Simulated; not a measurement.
# C: computed properties

Level of theory: DFT PBE+D3(BJ), scalar-relativistic, plane waves, PAW.

Cutoff 420 eV; k points 18×18×12 on the computed 2-atom cell (Γ-centred); Gaussian smearing, width 0.10 eV; no spin polarisation.

The structure is relaxed at this level of theory with its symmetry kept. This form isn't the element's structure at ambient conditions.

It takes space group P6/mmm (No. 191, hexagonal). Conventional cell: a = 2.465 Å, b = 2.465 Å, c = 3.567 Å, α = 90.00°, β = 90.00°, γ = 120.00°. C (site symmetry -6m2) is surrounded by 3 C at 1.42 Å.

```
Volume per atom                                   : 9.38 Å³
Kohn–Sham band gap                                : none (metal)
Density of states at the Fermi level              : 0.03 states/eV per cell (so small that it hangs on the mesh: a semimetal, or crossings between mesh points)
Löwdin character within 0.5 eV of the Fermi level : C 2p 99 %
```

Timing: 9 of the runs behind this (inputs of 2 atoms) needed 1.6 to 30 s of wall time each (median 21 s), on 1 to 4 threads of AMD EPYC 7B13 (Zen 3) or AMD EPYC 7R43 (Zen 3). The hosts were shared with other jobs. The program was a development build.
